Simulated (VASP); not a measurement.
Mn3AgN:

```
CELL_PARAMETERS angstrom
4.01950 0.00000 0.00000
0.00000 4.01950 0.00000
0.00000 0.00000 4.01950
ATOMIC_POSITIONS crystal
Ag 0.00000 0.00000 0.00000
Mn 0.50000 0.50000 0.00000
Mn 0.50000 0.00000 0.50000
Mn 0.00000 0.50000 0.50000
N 0.50000 0.50000 0.50000
```

Base run:

| Property | Result |
| --- | --- |
| Program | VASP 6.6.1 |
| Functional | RPBE |
| Potentials or basis | VASP PAW PBE potentials, release 64 (Ag, Mn_pv, N) |
| Cutoff | 520 eV |
| k mesh | 5 × 5 × 5 |
| Occupations | fermi-dirac, width 0.05 eV |
| Spin | collinear spin, ferromagnetic start |
| Starting moments | [0.0, 4.0, 4.0, 4.0, 0.0] μB |

Its results: net moment 10.06 μB per cell.

Question: The run is repeated on the same cell with these changes: functional from RPBE to TPSS. What comes out?

Answer: Net moment 10.18 μB per cell; site moments Ag -0.01; Mn +3.37; N -0.08 μB.

Caveats: only a ferromagnetic start was run, and an antiferromagnetic order may lie lower in energy.

Wall times with 5 atoms in the input: RPBE band structure, 1.9 min; TPSS band structure, 7.4 min. They ran on one MPI rank of AMD EPYC 9R45 (Zen 5). The times give a sense of scale, and aren't a controlled comparison. The hosts were shared with other jobs, which can slow a run.
